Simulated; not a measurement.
## Nb2ZnPb3O9, space group P1: a dry run that shows the plan, step by step

Program: the Python package of the program (0.2.0).

Typed at the interpreter:
```pycon
>>> from dataclasses import replace
>>> import warnings
>>> import dft as az
>>> warnings.simplefilter("ignore", az.DeckWarning)
>>> xtal = (
...     az.Lattice.of([4.191445, 0.0, 0.0], [0.085741, 5.817782, 0.0], [0.002766, 2.728818, 8.803359])
...     .atom("Nb", [0.456695, 0.814619, 0.35004])
...     .atom("Nb", [0.455394, 0.165749, 0.663715])
...     .atom("Zn", [0.466341, 0.457244, 0.011399])
...     .atom("Pb", [0.884531, 0.934629, 0.01458])
...     .atom("Pb", [0.942709, 0.621939, 0.730468])
...     .atom("Pb", [0.931016, 0.329289, 0.291244])
...     .atom("O", [0.988726, 0.519776, 0.003166])
...     .atom("O", [0.009962, 0.173482, 0.661466])
...     .atom("O", [0.010368, 0.827072, 0.339763])
...     .atom("O", [0.516707, 0.347161, 0.81592])
...     .atom("O", [0.531337, 0.666112, 0.18006])
...     .atom("O", [0.521876, 0.002494, 0.500284])
...     .atom("O", [0.529278, 0.85953, 0.823449])
...     .atom("O", [0.519115, 0.49785, 0.498867])
...     .atom("O", [0.524547, 0.142121, 0.186046])
... )
>>> [site.symbol for site in xtal.resolved().sites]
['Nb', 'Nb', 'Zn', 'Pb', 'Pb', 'Pb', 'O', 'O', 'O', 'O', 'O', 'O', 'O', 'O', 'O']
>>> calculation = (
...     xtal.calculation()
...     .functional("pbesol")
...     .kpoints(4, 3, 2)
...     .occupations("fixed")
... )
>>> for repeats in [(1, 1, 1), (2, 1, 1), (2, 2, 1), (2, 2, 2)]:
...     told = replace(calculation, crystal=xtal.supercell(*repeats)).session().plan(dry_run=True).describe()
...     print(repeats, "bands", told.n_bands, "plane waves", tuple(told.n_pw_range), "k-points", len(told.kweights), "grid", tuple(told.fft_dense), "symmetry operations", told.n_sym_ops)
...
(1, 1, 1) bands 82 plane waves (4155, 4222) k-points 14 grid (30, 40, 64) symmetry operations 1
(2, 1, 1) bands 164 plane waves (8363, 8420) k-points 14 grid (60, 40, 64) symmetry operations 2
(2, 2, 1) bands 328 plane waves (16731, 16822) k-points 14 grid (60, 80, 64) symmetry operations 4
(2, 2, 2) bands 656 plane waves (33523, 33632) k-points 14 grid (60, 80, 125) symmetry operations 8
```

The structure comes from a database and needn't be a stable phase.

Timing: the run behind this (15 atoms in its input) took 5.1 s (wall time) on one thread of Arm Neoverse V1. The host was shared with other jobs. The program was a development build.
